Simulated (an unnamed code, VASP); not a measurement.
## Al3Cu: VASP beside the unnamed code

INCAR

```
PREC = Accurate
ENCUT = 520
EDIFF = 1E-6
ISMEAR = -1
SIGMA = 0.05
LREAL = F
LASPH = T
NELM = 80
ALGO = Fast
ISIF = 2
LWAVE = F
LCHARG = F
GGA = PS
NBANDS = 18
```

The input KPOINTS:

```
Automatic mesh
0
Gamma
  10 10 4
```

Contents of POSCAR:

```
Al3Cu
1.0
    2.7968060016      0.0000000000      0.0000000000
    0.0000000000      2.7968060016      0.0000000000
    0.0000000000      0.0000000000      7.5631624986
Cu Al
1 3
Direct
    0.0000000000      0.0000000000      0.0000000000
    0.5000000000      0.5000000000      0.7738844900
    0.5000000000      0.5000000000      0.2261155100
    0.0000000000      0.0000000000      0.5000000000
```

The input input.yaml:

```yaml
crystal:
  lattice:
    - [2.7968060016, 0.0, 0.0]
    - [0.0, 2.7968060016, 0.0]
    - [0.0, 0.0, 7.5631624986]
  atoms:
    - { symbol: Cu, position: [0.0, 0.0, 0.0] }
    - { symbol: Al, position: [0.5, 0.5, 0.77388449] }
    - { symbol: Al, position: [0.5, 0.5, 0.22611551] }
    - { symbol: Al, position: [0.0, 0.0, 0.5] }
kpoints:
  mp_grid: { grid: [10, 10, 4] }
scf:
  occupations: { method: fermi_dirac, width: 0.05 }
hamiltonian:
  xc: pbesol
  pseudopotentials: { kind: all_electron, lapw: { basis_error: 0.001 } }
output:
  forces: true
  stress: true
  eigenvalues: true
```

Change from the starting cell: volume scaled by 1.02.

Alike in both runs: task single point; functional PBEsol; k mesh 10 × 10 × 4; occupations fermi-dirac, width 0.05 eV; no spin polarisation.

|  | VASP | unnamed code |
| --- | --- | --- |
| version | VASP 6.6.1 | unnamed code |
| potentials or method | VASP PAW PBE potentials, release 64 (Cu, Al) | all-electron LAPW, scalar-relativistic |
| plane-wave cutoff (eV) | 520 | see its input |

VASP gave:

| Quantity | Value |
| --- | --- |
| gap on the k mesh at the Fermi level (eV) | none |
| pressure (GPa) | -0.8 |
| largest component of the traceless stress (GPa) | 0.69 |
| rms of the force components (eV/Å) | 0.088 |

Task: Which values does the unnamed code return?

Result: gap on the k mesh at the Fermi level (eV): none; pressure (GPa): -1.0; largest component of the traceless stress (GPa): 0.70; rms of the force components (eV/Å): 0.096.

Atom by atom the forces differ by 0.008 eV/Å (rms over components). A gap of «none» marks a metal or a gap that the smearing closes. The unnamed code ran all-electron here, so the differences hold the error of VASP's frozen core and of both bases.

Caveats: the PAW data sets were made with another functional, which shifts forces and pressure a little (VASP).

Run times:

- unnamed code: 19 s of wall time on 2 threads of an Arm Neoverse V1, started by `dft run input.yaml --threads 2 --pin off --max-ram 8192MiB --backend cpu --events-out ev --progress --plain --runs-dir out`.

Each time is that of a single run on a host shared with other jobs, which can slow it. A time includes anything else that the run computed. The unnamed code was a development build. These times show the scale of the cost.
